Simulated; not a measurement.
**ZrO2 with Sc replacing Zr: Gradients around a point defect**

Defect: Sc replacing Zr, cell charge -1, 24 atoms; a supercell of ZrO2 (fluorite type, Fm-3m) built from a computed structure from the Materials Project (it need not be an observed phase), with all atoms left at the host's positions.

```
Sc Zr O
1.0
     0.00000    5.09015    5.09015
     5.09015    0.00000    5.09015
     5.09015    5.09015    0.00000
Sc Zr O
1 7 16
Direct
  0.00000 0.00000 0.00000
  0.00000 0.00000 0.50000
  0.00000 0.50000 0.00000
  0.00000 0.50000 0.50000
  0.50000 0.00000 0.00000
  0.50000 0.00000 0.50000
  0.50000 0.50000 0.00000
  0.50000 0.50000 0.50000
  0.12500 0.12500 0.12500
  0.12500 0.12500 0.62500
  0.12500 0.62500 0.12500
  0.12500 0.62500 0.62500
  0.62500 0.12500 0.12500
  0.62500 0.12500 0.62500
  0.62500 0.62500 0.12500
  0.62500 0.62500 0.62500
  0.37500 0.37500 0.37500
  0.37500 0.37500 0.87500
  0.37500 0.87500 0.37500
  0.37500 0.87500 0.87500
  0.87500 0.37500 0.37500
  0.87500 0.37500 0.87500
  0.87500 0.87500 0.37500
  0.87500 0.87500 0.87500
```

Atoms are numbered from 1 in the order listed; like atoms form one site, named after its first atom.

The defect sits at fractional position (0.0000, 0.0000, 0.0000).

Method: Kohn–Sham DFT, PBE, plane waves and PAW, scalar-relativistic, 420 eV cutoff, Γ-centred 3×3×3 k-points, Fermi–Dirac smearing 0.01 eV, cell charge -1.

C_Q = eQV_zz/h, which is 24.18 MHz for Q = 1 b and V_zz = 10²¹ V/m²; η = (V_xx − V_yy)/V_zz.

Moments used: Q(45Sc) = -220.0 mb; Q(17O) = -25.58 mb; Q(91Zr) = -176.0 mb.

Task: What gradients do the nuclei at and around the defect feel?

Result: The run is not spin-polarised.

```csv
site,atoms alike,distance (Å),to the next image (Å),V_zz (10²¹ V/m²),η,C_Q (MHz)
Sc,1,0.00,7.20,0.00,–,0
O9,8,2.20,5.55,-0.52,0.00,0.324
Zr2,6,3.60,3.60,-1.40,0.91,5.94
O12,8,4.22,4.22,-0.019,0.00,0.012
Zr8,1,5.09,5.09,0.00,–,0
```

In the pure host every site is cubic and has no gradient, so all of these come from the defect and its images; values under about 0.05 can also be numerical noise.

The impurity has 8 O at 2.20 Å.

The defect repeats with the cell of 24 atoms, so it feels its images. Zr2, O12 and Zr8 lie about as near to a second image as to the first, so V_zz and η there (zeros too) aren't those beside a lone defect. This high-symmetry form of ZrO2 is unstable when cold, to shifts of the oxygen columns, towards the tetragonal form. The symmetry of the cell holds that distortion back, wholly or in part, and it would change the field gradients, the more the larger the distortion. A uniform background compensates the cell's charge. Without spin–orbit coupling (the program notes it for Zr) the gradients can shift by some per cent, and by up to a factor of two, as the program warns. The neighbours have not yet relaxed around the defect (largest force 0.50 eV/Å), and relaxing can change the values around it severalfold. Where η is near 1 the sign of V_zz means little.

Time and hardware: the run behind this (24 atoms in its input) took 16 s on one thread of Arm Neoverse V2. The command was `dft run input.yaml --threads 1 --pin off --max-ram 2560MiB --backend cpu --events-out ev --progress --plain --runs-dir out`. The machine was shared, so the time is rough. The program was a development build.
